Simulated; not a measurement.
SiOs under changes of volume

One of the cells (12.677 Å³/atom); the others are scaled copies at fixed shape and fractional positions:

```xyz
2
Lattice="2.9378 0.0000 0.0000 0.0000 2.9378 0.0000 0.0000 0.0000 2.9378" Properties=species:S:1:pos:R:3 pbc="T T T"
Os    0.0000    0.0000    0.0000
Si    1.4689    1.4689    1.4689
```

The cell comes from a database or a generator and needn't be the stable form of this composition.

| Item | Value |
| --- | --- |
| Program | unnamed code |
| Functional | PBEsol |
| Dispersion | D4 |
| Potentials or basis | all-electron LAPW, scalar-relativistic |
| Cutoff | 253 eV (chosen from the basis error) |
| Basis error allowed | 0.001 eV/atom |
| k mesh | 9 × 9 × 9 |
| Occupations | gaussian, width 0.05 eV |
| Spin | no spin polarisation |

| volume (Å³/atom) | energy over the lowest point (meV/atom) | pressure (GPa) |
| --- | --- | --- |
| 11.917 | 27.28 | 16.5 |
| 12.170 | 7.64 | 8.5 |
| 12.424 | 0.00 | 1.3 |
| 12.677 | 3.07 | -5.1 |
| 12.931 | 15.71 | -10.8 |
| 13.185 | 36.93 | -15.8 |
| 13.438 | ? | ? |

Question: What does the run at 13.438 Å³/atom give?

Answer: Energy over the lowest point 65.59 meV/atom; pressure -20.1 GPa.

Worked out: A Birch-Murnaghan fit of order 3 (a polynomial in V^(-2/3)) to the other rows has its minimum at 12.47 Å³/atom with B0 = V·E''(V) = 325 GPa and B' = 4.7. It gives 65.63 meV/atom at 13.438 Å³/atom, against the run's 65.59, and -dE/dV = -20.4 GPa, against -20.1.

Energies are extrapolated to zero smearing.

Caveats: pairwise dispersion overbinds metals, which lowers pressure and volume.

Time and hardware: 7 timed runs behind this (PBEsol+D4 single point; inputs of 2 atoms) took 8.3 to 9.3 s of wall time each (median 9.1 s), on one thread of Arm Neoverse V1. Launch command: `dft run input.yaml --threads 1 --pin off --max-ram 3072MiB --backend cpu --events-out ev --progress --plain --runs-dir out`. The hosts were shared, so the times are rough. The program was a development build.
